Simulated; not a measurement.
## SrRh₂

```
Sr Rh
1.0
     0.00000    3.84750    3.84750
     3.84750    0.00000    3.84750
     3.84750    3.84750    0.00000
Sr Rh
2 4
Direct
  0.50000 0.50000 0.50000
  0.75000 0.75000 0.75000
  0.12500 0.12500 0.12500
  0.62500 0.12500 0.12500
  0.12500 0.12500 0.62500
  0.12500 0.62500 0.12500
```

Atom numbers follow the list: Sr1, Sr2, Rh3, Rh4, Rh5, Rh6.

Conventional cell: a = 7.695 Å, b = 7.695 Å, c = 7.695 Å, α = 90.00°, β = 90.00°, γ = 90.00°. Sr (atom 1) is surrounded by 12 Rh at 3.19 Å and 4 Sr at 3.33 Å. Rh (atom 3) is surrounded by 6 Rh at 2.72 Å.

The cell is COD entry 1523824, as deposited and not checked against the literature; nothing was relaxed. It is an old determination, and later ones may differ.

All numbers are computed: DFT, PBE, all-electron LAPW, scalar-relativistic; DFT, PBE, PAW with the program's default frozen-core files, scalar-relativistic.

For LAPW: a Γ-centred 8×8×8 k mesh, Fermi–Dirac smearing of 0.08 eV, basis error target 1 meV/atom, no spin polarisation. PAW takes a cutoff of 420 eV at this cell. The runs share mesh, smearing and spin set-up. Values come from LAPW unless marked.

```json
{"Pressure at this cell": "25.6 kbar", "Band gap": "none: bands cross the Fermi level, a metal", "Density of states at the Fermi level (0.2 eV bin)": "8.25 states/eV per cell", "Löwdin charges (with 0.99 e of the cell spilling out of the atomic basis, so their sizes and signs hang on that basis)": "Sr1 1.49, Rh3 -0.50 e", "Bader charges (from the PAW run)": "Sr1 +1.22, Rh3 -0.61 e", "Volume per atom": "18.99 Å³"}
```

Time and hardware: of two timed runs behind this (inputs of 6 atoms), the shorter needed 20 s of wall time and the longer 2 min, on 2 threads (processor not recorded). The program was a development build.
